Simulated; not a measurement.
Bi$_{2}$Te$_{2}$S: computed properties

Theory: DFT PBE, scalar-relativistic, plane waves, PAW.

Plane waves to 420 eV, a k mesh through Γ of 12×12×12 on the computed 5-atom cell and Gaussian smearing (0.02 eV); no spin polarisation.

The structure is relaxed at this level of theory with its symmetry kept. Whether it is the stable form of this composition wasn't checked.

```yaml
crystal:
  lattice:
    - [2.14795, 1.24012, 10.62714]
    - [-2.14795, 1.24012, 10.62714]
    - [0.00000, -2.48024, 10.62714]
  atoms:
    - { symbol: Bi, position: [0.61175, 0.61175, 0.61175] }
    - { symbol: Bi, position: [0.38825, 0.38825, 0.38825] }
    - { symbol: Te, position: [0.22237, 0.22237, 0.22237] }
    - { symbol: Te, position: [0.77763, 0.77763, 0.77763] }
    - { symbol: S, position: [0.00000, 0.00000, 0.00000] }
```

Formation energy from the elements' standard states (uncorrected)?

-0.294 eV/atom.

Kohn–Sham band gap?

0.62 eV, indirect from (-0.010, 0.010, 0.010) to Γ.

Löwdin character of the top 1 eV of the valence band?

Te 5p 59 %, S 3p 27 %, Bi 6p 7 %.

Löwdin character of the lowest 1 eV of the conduction band?

Bi 6p 54 %, Te 5p 32 %.

Electron masses at the edge by Cartesian direction of the standard setting (m_e; degenerate bands sorted by energy; no spin-orbit coupling)?

x: 0.080; y: 0.080; z: 0.25.

Hole masses at the edge by Cartesian direction of the standard setting (m_e; degenerate bands sorted by energy; no spin-orbit coupling)?

x: 2.4; y: 6.2; z: 0.28.

Bader charges (e)?

Bi (2 in the cell) 0.90, Te (2 in the cell) -0.42, S (1 in the cell) -0.96.

Spin-orbit coupling is left out, which matters for the bands of heavy elements. Each cell of Bi2Te2S holds layers, and where no dispersion correction was added their binding is poorly described.

Cost: 3 runs of about 5.8 core-minutes in all, on Intel Xeon Platinum 8488C (Sapphire Rapids) (shared hosts).